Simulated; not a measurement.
An input for the program (NiH):

The input run.py:

```python
import json

import ase.io
import numpy as np

import dft as az

atoms = ase.io.read("NiH.xyz")
atoms.set_initial_magnetic_moments([1.0, 0.0])
atoms.pbc = (True, False, False)

calculation = (
    az.Crystal.from_ase(atoms)
    .calculation()
    .kpoints(12, 12, 12)
    .functional("pbesol", dispersion="d3bj")
    .pseudopotentials(kind="nc", accuracy="standard", xc_functional="pbesol")
    .hubbard(projectors="all-electron-ortho-atomic", double_counting="fll")
    .hubbard("Ni", "d", u_eff=5.3)
    .spin("collinear")
    .scf(extra_bands=6)
    .occupations(method="gaussian", width=0.15)
    .band_structure(path=(((0.0, 0.0, 0.0), (0.5, 0.0, 0.5), (0.5, 0.25, 0.75), (0.375, 0.375, 0.75), (0.0, 0.0,
        0.0), (0.5, 0.5, 0.5), (0.625, 0.25, 0.625), (0.5, 0.25, 0.75), (0.5, 0.5, 0.5), (0.375, 0.375, 0.75)),
        ((0.625, 0.25, 0.625), (0.5, 0.0, 0.5))), intervals=14)
    .forces()
    .stress()
    .band_table(publish=True)
)
outcome = calculation.run(threads=2, events_out="events.jsonl")

report = outcome.report
for line in open("events.jsonl"):
    event = json.loads(line)
    if event["event"] == "scf_iter":
        d = event["data"]
        print(f"SCF {d['iter']:3d}  HF = {d['harris_foulkes_ev']:.6f} eV  dr2 = {d['dr2_ev']:.2e} eV")
    elif event["event"] in ("relax_step", "md_step"):
        d = event["data"]
        print(f"{event['event']} {d['step']:3d}  E = {d['lagrangian_ev']:.6f} eV")
np.set_printoptions(precision=5, suppress=True, linewidth=110)
print("converged:", report["converged"], "after", report["n_iterations"], "iterations")
print(f"free energy {report['free_energy_ev']:.6f} eV, Fermi level {report['fermi_energy_ev']:.4f} eV")
for key in ("band_edges_ev", "magnetization_mub", "site_moments_mub", "site_moments_nc_mub", "forces_ev_ang",
                "stress_gpa"):
    if report.get(key) is not None:
        print(key, np.array(report[key]), sep="\n")
```

Contents of NiH.xyz:

```xyz
2
Lattice="0.0000000000 1.8138212907 1.8138212907 1.8138212907 0.0000000000 1.8138212907 1.8138212907 1.8138212907 0.0000000000" Properties=species:S:1:pos:R:3 pbc="T T T"
Ni     0.0000000000      0.0000000000      0.0000000000
H      1.8138212907      1.8138212907      1.8138212907
```

Potentials or basis: PseudoDojo PBEsol.

The run is started by

```bash
$ python run.py
```

Task: How does this run end?

Result: The run stopped without a result. It printed:

Output:

```text
Traceback (most recent call last):
  File "run.py", line 13, in <module>
  [frames inside libraries left out]
dft.errors.InputError: the structure repeats along (True, False, False), a wire, which no run serves: with all three repeating it runs with its images, in a cell whose vacuum keeps them apart (no .periodic, atoms.pbc = True or periodic_images=True)  [crystal.periodic]
```

Cost: the PBEsol+D3(BJ)+U band structure behind this (2 atoms in its input) lasted 0.65 s of wall time on 2 threads of Arm Neoverse V2. The host was shared, and the program was a development build.
